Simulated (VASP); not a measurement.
Set up this calculation in VASP 6.6.1, as the native input.

```
Task                   : single point
Functional             : PBE
Potentials or basis    : VASP PAW PBE potentials, release 64 (Ga_d, O, Li_sv)
Cutoff                 : 520 eV
k mesh                 : 10 × 10 × 10
Occupations            : fermi-dirac, width 0.05 eV
Spin                   : no spin polarisation
Further INCAR settings : ALGO = Normal; EDIFF = 1e-07; NBANDS = 22
```

The structure of LiGaO2 lies in POSCAR:

```
LiGaO2
1.0
    1.4752080339      0.8517117555      4.8847005791
   -1.4752080339      0.8517117555      4.8847005791
    0.0000000000     -1.7034235110      4.8847005791
Ga O Li
1 2 1
Direct
    0.5000000000      0.5000000000      0.5000000000
    0.2414770000      0.2414770000      0.2414770000
    0.7585230000      0.7585230000      0.7585230000
    0.0000000000      0.0000000000      0.0000000000
```

Measurements of this composition are mostly on another form, of space group No. 33.

The input as run:

INCAR

```
SYSTEM = LiGaO2
PREC = Accurate
ENCUT = 520
EDIFF = 1E-7
ISMEAR = -1
SIGMA = 0.05
LREAL = .False.
LASPH = .True.
NELM = 60
ALGO = Normal
ISIF = 2
LWAVE = .False.
LCHARG = .False.
GGA = PE
NBANDS = 22
```

KPOINTS

```
regular mesh
0
Gamma
  10 10 10
  0 0 0
```

Potentials or basis: VASP PAW PBE potentials, release 64 (Ga_d, O, Li_sv).

Run with:

```console
$ cat potpaw_PBE.64/Ga_d/POTCAR potpaw_PBE.64/O/POTCAR potpaw_PBE.64/Li_sv/POTCAR > POTCAR
$ mpirun -np 1 vasp_std > vasp.out
```

It gave:

```
Largest force          : 0.076 eV/Å
Band gap on the k mesh : 3.74 eV, indirect (least direct gap 3.93 eV)
```

It took 2.4 min on 1 thread of Intel(R) Xeon(R) Platinum 8559C (Emerald Rapids) (shared host), peak memory 0.28 GiB.
